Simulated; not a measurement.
Input, command and steps of a relaxation.

```yaml
crystal:
  lattice:
    - [3.982, 0.0, 0.0]
    - [0.0, 3.982, 0.0]
    - [0.0, 0.0, 3.982]
  atoms:
    - { symbol: Sc, position: [0.0, 0.0, 0.0] }
    - { symbol: Pd, position: [0.0, 0.5, 0.5] }
    - { symbol: Pd, position: [0.5, 0.0, 0.5] }
    - { symbol: Pd, position: [0.5, 0.5, 0.0] }
basis:
  ecutwfc: 420
kpoints:
  mp_grid: { grid: [10, 10, 10] }
hamiltonian:
  xc: pbe
scf:
  occupations: { method: gaussian, width: 0.1 }
output:
  forces: true
  stress: true
  eigenvalues: true
  write_density: true
  write_potential: true
  elf: true
  volumetric_format: npy
relax:
  adjacent_minimum: "off"
  f_tol: 0.005
  max_steps: 80
  cell: { stress_tol: 0.05 }
```

```bash
dft run input.yaml --threads 1 --pin off --max-ram 2560MiB --backend cpu --events-out ev --progress --plain --runs-dir out
```

Computed with DFT PBE, scalar-relativistic, plane waves, PAW.

Of 5 frames 4 are shown, positions in Å and forces in eV/Å; the SCF threshold varies from step to step. Steps run on the plane waves of an earlier cell, with a Pulay correction in the pressure. The basis is chosen afresh for the last frame, the zero of the energies, and at times for earlier ones too; energy and pressure step there, also at an unchanged geometry.

```xyz
4
Lattice="3.9820 0.0000 0.0000 0.0000 3.9820 0.0000 0.0000 0.0000 3.9820" Properties=species:S:1:pos:R:3:forces:R:3 pbc="T T T" step=1 free_energy_over_end_meV_per_atom=2.72 pressure_GPa=2.91
Sc    0.0000    0.0000    0.0000    0.0000    0.0000    0.0000
Pd    0.0000    1.9910    1.9910    0.0000    0.0000    0.0000
Pd    1.9910    0.0000    1.9910    0.0000    0.0000    0.0000
Pd    1.9910    1.9910    0.0000    0.0000    0.0000    0.0000
4
Lattice="4.0330 0.0000 0.0000 0.0000 4.0330 0.0000 0.0000 0.0000 4.0330" Properties=species:S:1:pos:R:3:forces:R:3 pbc="T T T" step=2 free_energy_over_end_meV_per_atom=2.75 pressure_GPa=-2.60
Sc    0.0000    0.0000    0.0000    0.0000    0.0000    0.0000
Pd    0.0000    2.0165    2.0165    0.0000    0.0000    0.0000
Pd    2.0165    0.0000    2.0165    0.0000    0.0000    0.0000
Pd    2.0165    2.0165    0.0000    0.0000    0.0000    0.0000
4
Lattice="4.0086 0.0000 0.0000 0.0000 4.0086 0.0000 0.0000 0.0000 4.0086" Properties=species:S:1:pos:R:3:forces:R:3 pbc="T T T" step=3 free_energy_over_end_meV_per_atom=0.11 pressure_GPa=-0.10
Sc    0.0000    0.0000    0.0000    0.0000    0.0000    0.0000
Pd    0.0000    2.0043    2.0043    0.0000    0.0000    0.0000
Pd    2.0043    0.0000    2.0043    0.0000    0.0000    0.0000
Pd    2.0043    2.0043    0.0000    0.0000    0.0000    0.0000
4
Lattice="4.0076 0.0000 0.0000 0.0000 4.0076 0.0000 0.0000 0.0000 4.0076" Properties=species:S:1:pos:R:3:forces:R:3 pbc="T T T" step=5 free_energy_over_end_meV_per_atom=0.00 pressure_GPa=-0.01
Sc    0.0000    0.0000    0.0000    0.0000    0.0000    0.0000
Pd    0.0000    2.0038    2.0038    0.0000    0.0000    0.0000
Pd    2.0038    0.0000    2.0038    0.0000    0.0000    0.0000
Pd    2.0038    2.0038    0.0000    0.0000    0.0000    0.0000
```

Time: 42 s on 1 thread of Arm Neoverse V1, with other jobs on the host, peak memory 0.4 GiB.